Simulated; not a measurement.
## Pt$_{7}$Sb: pressure against volume

Pt$_{7}$Sb, Fm-3m, a = 8.050 Å. The structure is a Materials Project entry; whether it is the stable form wasn't checked. The program: PBE, PAW, 420 eV, Γ-centred 8×8×8 mesh on 8 atoms, Gaussian smearing 0.10 eV; no spin polarisation. Symmetry fixes shape and atoms, so the cell is only scaled; pressure is positive in compression.

| V (Å³/atom) | P (GPa) |
| --- | --- |
| 14.348 | ? |
| 14.837 | 26.39 |
| 15.326 | 15.84 |
| 15.815 | 7.13 |
| 16.305 | -0.04 |
| 16.794 | -5.94 |
| 17.283 | -10.80 |
| 17.935 | -15.91 |

Q: Take V0 = 16.305 Å³/atom, count pressures from its P0 = -0.04 GPa, fit the third-order Birch–Murnaghan form to the other rows, and predict the missing pressure.

A: With the Eulerian strain f = ½[(V0/V)^(2/3) − 1] and y = (P − P0)/[3f(1 + 2f)^(5/2)], the form is the line y = B0 + 1.5 B0 (B0′ − 4) f. Rows (f, y): 0.03246, 231.9; 0.02107, 226.6; 0.01028, 221.0; -0.00975, 211.9; -0.01904, 207.6; -0.03077, 201.5. Means f = 0.0007083, y = 216.75; Σ(Δf)² = 0.003005, ΣΔfΔy = 1.434; the slope is their ratio. y = 216.4 + 477.2 f GPa, so B0 = 216.4 GPa and B0′ = 4 + 2 × (477.2)/(3 × 216.4) = 5.47. At V = 14.348, f = 0.04449, y = 237.63 and P = 39.21 GPa. The run gave 39.15 GPa, so the fit is 0.06 GPa too high, a small miss on the scale of the series.

Spin–orbit coupling is left out, which can shift energies with elements as heavy as these.

Wall time of the runs with 8 atoms in the input, where recorded: PBE single point (7 runs), 7.7 to 11 s each; PBE cell relaxation, 62 s. They ran on 2 threads of Intel Xeon Platinum 8259CL (Skylake/Cascade Lake). The times give a sense of scale, and aren't a controlled comparison. The hosts were shared, and the program was a development build.
